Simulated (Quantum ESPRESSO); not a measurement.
# LaBi under changes of volume

One of the cells (35.368 Å³/atom); the others are scaled copies at fixed shape and fractional positions:

```
Bi La
1.0
     0.00000    3.28250    3.28250
     3.28250    0.00000    3.28250
     3.28250    3.28250    0.00000
Bi La
1 1
Direct
  0.50000 0.50000 0.50000
  0.00000 0.00000 0.00000
```

```yaml
Program: Quantum ESPRESSO 7.5
Functional: PBE
Potentials_or_basis: SSSP 1.3 efficiency PBE
Cutoff: 748 eV
Density_cutoff: 5987 eV
k_mesh: 7 × 7 × 7
Occupations: fermi-dirac, width 0.05 eV
Spin: no spin polarisation
```

```tsv
volume (Å³/atom)	energy over the lowest point (meV/atom)	pressure (GPa)
33.246	66.21	6.2
33.954	41.65	4.8
34.661	23.35	3.4
35.368	10.65	2.2
36.076	3.05	1.1
36.783	0.00	0.1
37.490	?	?
```

**Question.** What does the run at 37.490 Å³/atom give?

**Answer.** Energy over the lowest point 1.07 meV/atom; pressure -0.7 GPa.

Worked out: A Birch-Murnaghan fit of order 3 (a polynomial in V^(-2/3)) to the other rows has its minimum at 36.94 Å³/atom, just outside them, with B0 = V·E''(V) = 48 GPa and B' = 4.3. It gives 1.10 meV/atom at 37.490 Å³/atom, against the run's 1.07, and -dE/dV = -0.7 GPa, against -0.7.

Energies are extrapolated to zero smearing.

Run times: 7 timed runs behind this (PBE single point; inputs of 2 atoms) needed 82 to 99 s of wall time each (median 91 s), on one thread of AMD EPYC 7R43 (Zen 3). Launch command: `OMP_NUM_THREADS=1 pw.x -in pw.in > pw.out`. The hosts were shared, so the times are rough.
